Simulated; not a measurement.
# Iridium, fcc under LDA: testing the Fermi-Dirac smearing

How small must the Fermi-Dirac smearing width be for energy and pressure to settle? The geometry was relaxed under LDA beforehand and stays fixed; 6 values are run, from 0.01 to 1.0 eV. Wanted are the values from which on the energy stays within 10 and 1 meV/atom, and the pressure within 0.5 GPa, of the narrowest run. Within the series other settings stay, but some runs also write fields, which adds to their time. Spin polarisation is left out.

Computed with an electronic-structure code (DFT LDA, plane waves with PAW, scalar-relativistic, unless a step says otherwise).

**1. The system as given**

It takes space group Fm-3m (No. 225, cubic). The conventional cell has a = 3.812 Å, b = 3.812 Å, c = 3.812 Å, α = 90.00°, β = 90.00°, γ = 90.00°. Around Ir (site symmetry m-3m) lie 12 Ir at 2.70 Å.

As a file:

```
Ir
1.0
     0.00000    1.90609    1.90609
     1.90609    0.00000    1.90609
     1.90609    1.90609    0.00000
Ir
1
Cartesian
  0.0000 0.0000 0.0000
```

**2. Width 0.01 eV**

The run at 0.01 eV.

input.yaml reads:

```yaml
crystal:
  lattice:
    - [0.0, 1.9060927672, 1.9060927672]
    - [1.9060927672, 0.0, 1.9060927672]
    - [1.9060927672, 1.9060927672, 0.0]
  atoms:
    - { symbol: Ir, position: [0.0, 0.0, 0.0] }
hamiltonian:
  xc: lda
  pseudopotentials:
    kind: paw
    paw:
      Ir: "pseudopotentials/Ir.paw"
basis:
  ecutwfc: 420
  fft_grid_basis: typed
kpoints:
  mp_grid: { grid: [14, 14, 14], shift: [0, 0, 0] }
magnetization:
  spin_polarized: false
scf:
  occupations: { method: fermi_dirac, width: 0.01 }
  lower_state_search: "off"
output:
  stress: true
```

Started as:

```console
dft run input.yaml --threads 2 --pin off --max-ram 5120MiB --backend cpu --events-out ev --progress --plain --runs-dir out
```

**3. Width 0.03 eV**

The run at 0.03 eV.

Changes to input.yaml since step 2:

```diff
@@ -21,3 +21,3 @@
 scf:
-  occupations: { method: fermi_dirac, width: 0.01 }
+  occupations: { method: fermi_dirac, width: 0.03 }
   lower_state_search: "off"
@@ -25 +25,5 @@
   stress: true
+  write_density: true
+  write_potential: true
+  elf: true
+  volumetric_format: npy
```

**4. Width 0.2 eV**

The run at 0.2 eV.

Changes to input.yaml since step 3:

```diff
@@ -21,3 +21,3 @@
 scf:
-  occupations: { method: fermi_dirac, width: 0.03 }
+  occupations: { method: fermi_dirac, width: 0.2 }
   lower_state_search: "off"
```

**5. Width 0.3 eV**

The run at 0.3 eV.

Changes to input.yaml since step 4:

```diff
@@ -21,3 +21,3 @@
 scf:
-  occupations: { method: fermi_dirac, width: 0.2 }
+  occupations: { method: fermi_dirac, width: 0.3 }
   lower_state_search: "off"
@@ -25,5 +25 @@
   stress: true
-  write_density: true
-  write_potential: true
-  elf: true
-  volumetric_format: npy
```

**6. Width 0.6 eV**

The run at 0.6 eV.

Changes to input.yaml since step 5:

```diff
@@ -21,3 +21,3 @@
 scf:
-  occupations: { method: fermi_dirac, width: 0.3 }
+  occupations: { method: fermi_dirac, width: 0.6 }
   lower_state_search: "off"
@@ -25 +25,5 @@
   stress: true
+  write_density: true
+  write_potential: true
+  elf: true
+  volumetric_format: npy
```

**7. Width 1.0 eV**

The run at 1.0 eV.

Changes to input.yaml since step 6:

```diff
@@ -21,3 +21,3 @@
 scf:
-  occupations: { method: fermi_dirac, width: 0.6 }
+  occupations: { method: fermi_dirac, width: 1.0 }
   lower_state_search: "off"
@@ -25,5 +25 @@
   stress: true
-  write_density: true
-  write_potential: true
-  elf: true
-  volumetric_format: npy
```

(Steps that only read results are left out.)

Q: Predict the outcome of this session.

**Answer**, as computed:

| quantity | value |
| --- | --- |
| E(σ → 0) stays within 10 meV/atom of 0.01 eV | up to 0.3 eV |
| E(σ → 0) stays within 1 meV/atom | up to 0.03 eV |
| pressure stays within 0.5 GPa | up to 0.03 eV |
| pressure at 0.01 eV | -0.18 GPa |
| energy of a separate run on a finer mesh (23×23×23) | -14.7 meV/atom from 0.01 eV |

In words: The far end, 1.0 eV, lies -98.8 meV/atom and +24.1 GPa from the yardstick. Over the range F shifts by -1485.3 meV/atom, while E(σ → 0) shifts by -98.8. In theory F falls as the square of the width under this scheme, but here the ratio is not steady: the mesh at narrow widths, or a density of states that varies over the wide ones, can both cause that. The mesh (14×14×14) is fixed, so the narrowest widths carry a k-point error of their own. The yardstick itself is unsettled by 14.7 meV/atom against the finer mesh, so the thresholds above hold only within this series, and wider smearing, which averages over more states, can land nearer the fine-mesh value than the narrowest does.

**Sources of the measured values.**

Iridium (fcc metal, Fm-3m): electronic spectra and dielectric response

Iridium is a face-centred cubic metal held together largely by a broad, partly filled 5d band that crosses the Fermi level, so its low-energy optical response joins free-carrier and interband parts. Reflectivity of a sputtered polycrystalline film on oxidised silicon at room temperature, analysed by Kramers–Kronig transformation and Drude–Lorentz fitting, gives a bound-charge dielectric constant at zero frequency of 48 ± 10 [3]. This excludes the Drude term and corresponds to the interband part of a calculated response. Because the crystal is cubic, the film gives the same optical information as a single crystal [3]. The interband absorption peaks include those at 1.0, 1.9, 3.1 and 4.2 eV; they are assigned to transitions from occupied to empty 5d bands with the help of a calculated density of states [3].

Valence-band photoemission on iridium powder places the d-band centre at −3.99 eV relative to the Fermi level [4]. The spectrum samples occupied states only, so a centre taken over the whole d band would lie higher.

The empty 5d states appear at the L₃ edge. The fitted white-line maximum of a powder at room temperature is at 11218.1 ± 0.1 eV [1], while the first derivative for a metal foil gives a threshold of 11215.8 eV [2]. The two mark different points of the edge and need not coincide.

For the metallic component of the 4f₇/₂ and 4f₅/₂ core levels, photoemission gives about 61.0 and 64.0 eV in an anodised Ir(Ni) film on glassy carbon [5], and 60.8 and 63.8 eV in a partly oxidised film grown by atomic layer deposition on NiO/Ni/ZrO₂/n-Si [6]. The spin-orbit splitting is 3.0 eV in both.

Sources

[1] "Spin-Orbit Coupling in Iridium-Based 5d Compounds Probed by X-ray Absorption Spectroscopy" (2012, arXiv:1205.6540)
[2] "Iridium Single Atoms to Nanoparticles: Nurturing the Local Synergy with Cobalt‐Oxide Supported Palladium Nanoparticles for Oxygen Reduction Reaction" (2024, doi:10.1002/advs.202404076)
[3] "Dielectric constants of Ir, Ru, Pt, and IrO2: Contributions from bound charges" (2006, arXiv:cond-mat/0607027)
[4] "Sub-10-nm-sized Au@AuxIr1−x metal-core/alloy-shell nanoparticles as highly durable catalysts for acidic water splitting" (2024, doi:10.1093/nsr/nwae056)
[5] "Oxygen Evolution Reaction at IrO2/Ir(Ni) Film Electrodes Prepared by Galvanic Replacement and Anodization: Effect of Precursor Ni Film Thickness" (2019, doi:10.3390/molecules24112095)
[6] "Atomically dispersed iridium catalysts on silicon photoanode for efficient photoelectrochemical water splitting" (2023, doi:10.1038/s41467-023-36335-0)

Time and hardware: 7 timed runs behind this needed 0.62 to 2.1 s of wall time each (median 0.81 s), on 2 threads of Arm Neoverse V2. The hosts were shared with other jobs. The program was a development build.
